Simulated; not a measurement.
# Does KCaF3 in P6_3/mmc form from CaF2 and KF?

Plane-wave DFT with scalar-relativistic PAW potentials, cutoff 500 eV, Γ-centred meshes chosen by cell and gap, Gaussian smearing with energies taken to zero width. Every cell was relaxed (cell and atoms) in a run of its own, within the symmetry of its start. Functional: r2SCAN.

The ternary relaxed to P6_3/mmc, 10 atoms in the computed cell, a = 5.953 Å, c = 6.052 Å; sites (symmetry × multiplicity) K -6m2 × 2, Ca -3m. × 2, F mm2 × 6.

Total energies hold large constants for each element; a whole number of eV per atom of each element is taken off below, which cancels in a balanced reaction.

| compound | lowest structure computed | structures tried | V (Å³/atom) | gap on mesh (eV) | E (eV per formula unit, common shift removed) |
| --- | --- | --- | --- | --- | --- |
| KCaF3 | P6_3/mmc | 1 | 18.58 | 6.61 | -17.2519 |
| CaF2 | Fm-3m | 6 | 13.41 | 8.03 | -12.1197 |
| KF | Fm-3m | 1 | 18.79 | 6.91 | -6.1917 |

Q: Balance the reaction and work out its energy at 0 K.

A: The balance is CaF2 + KF → KCaF3. ΔE = 1.059 eV per formula unit, 212 meV/atom, and the volume changes by 19.4 %. This form of the ternary lies above these binaries, so at 0 K it is at best metastable, by at least this much, an amount that few known phases reach. Against the elements it is bound by 3.51 eV/atom, 17 times the size of this reaction energy: the binaries together are bound more strongly still, and stability is decided by the small difference. A lower form of a binary that wasn't tried would raise the value, and a lower form of the ternary would lower it.

Time and hardware: 6 timed runs behind this took 2.5 s to 2.1 min of wall time each (median 8.8 s), on 1 to 8 threads of various AMD EPYC, Arm Neoverse and Intel Xeon processors (where recorded). Launch command of the longest: `dft run input.yaml --threads 1 --pin off --max-ram 2560MiB --backend cpu --events-out ev --progress --plain --runs-dir out`. Some hosts were shared, so the times are rough. The program was a development build.
